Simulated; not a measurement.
Density of states of SnF$_{4}$ (I4/mmm, a = 4.139 Å, b = 4.139 Å, c = 8.153 Å, α = 90.00°, β = 90.00°, γ = 90.00°), in states per eV and primitive cell, averaged over bins of 0.5 eV. All numbers below come from DFT PBE+D3(BJ), scalar-relativistic, plane waves, PAW.

Settings: cutoff 420 eV, Γ-centred mesh 8×8×8 on the computed 5-atom cell, Gaussian smearing of 0.02 eV; no spin polarisation.

The cell is relaxed at this level. The states (both spins) are summed by tetrahedra on a 12×12×12 mesh at the self-consistent density. Energies are bin centres; the table starts no lower than −8 eV and ends at 6 eV, or lower where the solved bands end.

The gap is 3.22 eV at this level, with the zero inside it.

```
E − E_F (eV) total F 2p Sn 5s Sn 5p F 2s
       -7.80   1.08  0.71   0.27   0.04  0.05
       -7.30   1.03  0.70   0.22   0.05  0.04
       -6.80   0.45  0.34   0.04   0.06  0.01
       -6.30   1.52  1.26   0.01   0.23  0.01
       -5.80   0.83  0.70   0.01   0.10  0.01
       -5.30   0.77  0.66   0.02   0.07  0.01
       -4.80   3.08  2.69   0.05   0.23  0.07
       -4.30   3.38  3.02   0.05   0.18  0.07
       -3.80   6.46  6.17   0.03   0.14  0.05
       -3.30   8.76  8.54   0.04   0.07  0.03
       -2.80   5.10  4.93   0.03   0.05  0.02
       -2.30   7.35  7.24   0.00   0.06  0.01
       -1.80   6.67  6.60   0.00   0.03  0.00
       -1.30   0.00  0.00   0.00   0.00  0.00
       -0.80   0.00  0.00   0.00   0.00  0.00
       -0.30   0.00  0.00   0.00   0.00  0.00
        0.20   0.00  0.00   0.00   0.00  0.00
        0.70   0.00  0.00   0.00   0.00  0.00
        1.20   0.00  0.00   0.00   0.00  0.00
        1.70   0.06  0.02   0.03   0.00  0.00
        2.20   0.25  0.08   0.14   0.01  0.02
        2.70   0.54  0.18   0.29   0.03  0.04
        3.20   0.66  0.21   0.35   0.04  0.05
        3.70   0.85  0.28   0.45   0.05  0.05
        4.20   0.92  0.30   0.49   0.06  0.05
        4.70   0.42  0.13   0.21   0.04  0.02
        5.20   0.25  0.08   0.13   0.02  0.01
        5.70   0.06  0.02   0.03   0.00  0.00
```

The columns after the total are the main Löwdin projections on the occupied valence shells of the potentials; 1 other is left out. The rest of the total lies in those, in shells that are empty in the free atom, which aren't projected, and between the atoms.

Cost: 1 run of about 1 core-minutes, on Arm Neoverse V2 (shared hosts).